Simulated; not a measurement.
# Li3Sb: structure and electronic properties

An exercise on one series of results from a longer session: the logs are not shown, and one member is left open.

Method: DFT LDA, scalar-relativistic, plane waves, PAW.

## The system as given

Symmetry: Fm-3m, No. 225, cubic system. Conventional cell: a = 6.573 Å, b = 6.573 Å, c = 6.573 Å, α = 90.00°, β = 90.00°, γ = 90.00°. Li (site symmetry -43m) has 4 Li at 2.85 Å and 4 Sb at 2.85 Å as nearest neighbours. Li (site symmetry m-3m) has 8 Li at 2.85 Å as nearest neighbours. Sb (site symmetry m-3m) has 8 Li at 2.85 Å as nearest neighbours.

Structure file:

```
Li Sb
1.0
     0.00000    3.28650    3.28650
     3.28650    0.00000    3.28650
     3.28650    3.28650    0.00000
Li Sb
3 1
Direct
  0.25000 0.25000 0.25000
  0.75000 0.75000 0.75000
  0.50000 0.50000 0.50000
  0.00000 0.00000 0.00000
```

Source of the structure: the Crystallography Open Database.

The first run:

(A quick probe on a coarse mesh, which set the mesh and smearing, is not shown.)

File input.yaml:

```yaml
crystal:
  lattice:
    - [0.0, 3.2865, 3.2865]
    - [3.2865, 0.0, 3.2865]
    - [3.2865, 3.2865, 0.0]
  atoms:
    - { symbol: Li, position: [0.25, 0.25, 0.25] }
    - { symbol: Li, position: [0.75, 0.75, 0.75] }
    - { symbol: Li, position: [0.5, 0.5, 0.5] }
    - { symbol: Sb, position: [0.0, 0.0, 0.0] }
basis:
  ecutwfc: 420
kpoints:
  mp_grid: { grid: [8, 8, 8] }
hamiltonian:
  xc: lda
scf:
  occupations: { method: gaussian, width: 0.02 }
output:
  forces: true
  stress: true
  eigenvalues: true
  write_density: true
  write_potential: true
  elf: true
  volumetric_format: npy
relax:
  adjacent_minimum: "off"
  f_tol: 0.005
  max_steps: 80
  cell: { stress_tol: 0.05 }
```

Started as:

```bash
dft run input.yaml --threads 1 --pin off --max-ram 2560MiB --backend cpu --events-out ev --progress --plain --runs-dir out
```

Among the steps run: Relaxing cell and atoms; Second relaxation; Bands, states and charges; Seeking the band edges over the whole zone; Eigenvalues a small step from each edge; Point at V/V0 = 0.97; Point at V/V0 = 1.03; Point at V/V0 = 0.94; The cell scaled to 1.06 of its volume.

One of the session's tables, all rows but one given; the rest of the session is left out.

It belongs to the step «Equation of state». 

| volume (Å³/atom) | energy above the lowest point (meV/atom) | pressure (GPa) | gap on the mesh (eV) |
| --- | --- | --- | --- |
| 15.263 | 7.4 | 2.58 | 0.82 |
| 15.750 | 1.8 | 1.19 | 0.80 |
| 16.237 | 0.0 | 0.00 | 0.78 |
| 16.724 | ? | ? | ? |
| 17.211 | 6.2 | -1.93 | 0.75 |

**Question.** Estimate the row for volume (Å³/atom) = 16.724.

Worked estimate for «energy above the lowest point (meV/atom)». A straight line through the neighbours (16.237, 0.0) and (17.211, 6.2) gives 0.0 + (6.2 − 0.0) × (16.724 − 16.237) / (17.211 − 16.237) = 3.1; a parabola fitted to 3 rows on both sides gives 1.5.

The run gave: energy above the lowest point (meV/atom): 1.6; pressure (GPa): -1.04; gap on the mesh (eV): 0.76. In «energy above the lowest point (meV/atom)» the line misses by +1.5 and the parabola by -0.1.

Cost: 10 of the runs behind this (inputs of 4 atoms) needed 5.5 to 95 s of wall time each (median 7.8 s), on one thread of Intel Xeon at 2.5 GHz (Skylake/Cascade Lake). Among them: LDA single point (6 runs), 5.5 to 95 s each; LDA cell relaxation (2 runs), 16 to 35 s each. Each time covers all that its run computed. The hosts were shared with other jobs. The program was a development build.
